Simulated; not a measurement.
A crystal relaxed with r2SCAN has space group R3c:H (No. 161) and a = 5.522 Å, c = 13.763 Å.

| atom | site | x | y | z |
| --- | --- | --- | --- | --- |
| Ta | 6a | 0.0000 | 0.0000 | 0.0011 |
| Xx | 6a | 0.6667 | 0.3333 | 0.0836 |
| O | 18b | 0.6662 | 0.8910 | 0.0821 |

With r2SCAN the valence top lies at k = (0.156, 0.156, -3/8) and the conduction bottom at F, 2.33 eV higher; the smallest vertical gap, at F, is 2.42 eV. With HSE06 the valence top lies at k = (0.156, 0.156, -3/8) and the conduction bottom at F, 3.44 eV higher; the smallest vertical gap, at F, is 3.54 eV. With PBE0 the valence top lies at k = (0.156, 0.156, -3/8) and the conduction bottom at F, 4.18 eV higher; the smallest vertical gap, at F, is 4.28 eV. Meshes: r2SCAN 6×6×6, HSE06 4×4×4, PBE0 4×4×4. r2SCAN's ε∞ is 5.9 along all three axes, to this precision.

Q: Which element is Xx?
A. Li
B. Ag
C. Cu
D. Au

A: B. Xx is Ag: AgTaO3 (started from an entry of an open crystallographic database). Ta is surrounded by 6 O at 1.97–2.01 Å; Ag is surrounded by 3 O at 2.44 Å; O is surrounded by 2 Ta at 1.97–2.01 Å and 1 Ag at 2.44 Å.

Spin-unpolarised throughout; all numbers are computed.

No spin-orbit coupling is included; it can move band edges with weight on the heavy atoms by tenths of an eV.

Where an edge lies off the special points, it is a point of the mesh or the k point where a search put PBE's edge or least direct gap, reused for the other functionals, whose own edges may lie a little apart.

Coordinates of k points refer to the reciprocal vectors of the primitive cell of the runs.

The meshes of the hybrids are coarse, so their gaps aren't converged to the digits shown.

For a response run the program warns that the ground state's bands aren't all converged, so ε∞ carries an extra error.

Timing: 7 timed runs behind this (inputs of 10 atoms) took 17 s to 1.9 min of wall time each (median 82 s), on 2 threads of AMD EPYC 7R13 (Zen 3), plus one NVIDIA H100 GPU for 3 of the runs. For example: PBE band structure, 17 s on 2 threads; PBE0 single point, 65 s on one NVIDIA H100 GPU, with 2 threads; PBE relaxation, 82 s on 2 threads; HSE06 single point, 1.9 min on one NVIDIA H100 GPU, with 2 threads. The times give a sense of scale, and aren't a controlled comparison. The hosts were shared, so the times are rough. The program was a development build.
